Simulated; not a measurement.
## Response of TaRu to small distortions

```xyz
2
Lattice="3.0410 0.0000 0.0000 0.0000 3.0410 0.0000 0.0000 0.0000 3.4098" Properties=species:S:1:pos:R:3 pbc="T T T"
Ta    1.5205    1.5205    1.7049
Ru    0.0000    0.0000    0.0000
```

Atom numbers follow the list: Ta1, Ru2.

Structure from Materials Project entry mp-1601 (possibly hypothetical), not relaxed further.

Spin polarisation is left out, and whether a magnetic state lies lower isn't shown here.

No spin–orbit coupling, which matters for the heavy atoms here.

Level of theory: DFT, r2SCAN, all-electron PAW with datasets made for the crystal, scalar-relativistic.

Settings: a Γ-centred 11×11×10 k mesh, Fermi–Dirac smearing of 0.05 eV, cutoff 420 eV (chosen by the program for this cell), no spin polarisation.

The unchanged cell is at -0.33 GPa, so energy changes include a term −P ΔV where the volume moves.

In a metal, stresses and small energies carry noise from the k mesh.

x, y and z are the Cartesian axes of the cell as listed; fractional coordinates follow a strain, and an engineering shear is twice the off-diagonal strain component.

With x and y strained by -3 %, z held: energy change +55 meV/atom; stress change (xx, yy, zz, yz, xz, xy) 20.29, 20.29, 14.94, 0.00, 0.00, 0.00 GPa, compression positive.

(1) With this change (x and y strained by +3 %, z held), what becomes of the energy and stress?

(2) With this change (atom 2 (Ru) moved by (0.0849, 0.0849, 0.0000) Å), what becomes of the energy and stress and forces?

(3) What force constant does this one finite step give for Ru2 along its displacement (all its periodic images move with it)?

Results:

(1) Energy change +51 meV/atom; stress change (xx, yy, zz, yz, xz, xy) -15.67, -15.67, -11.29, 0.00, 0.00, 0.00 GPa, compression positive.

(2) Energy change +20 meV/atom; stress change (xx, yy, zz, yz, xz, xy) 0.90, 0.90, 1.45, 0.00, 0.00, 0.21 GPa, compression positive; change of the force on Ru2 (-0.476, -0.476, 0.000) eV/Å.

(3) k = −ΔF·u/|u|² = 5.60 eV/Å², so the force pulls the atom back.

Run times: 4 timed runs behind this (inputs of 2 atoms) took 33 to 83 s of wall time each, on one thread (processor not recorded). The program was a development build.
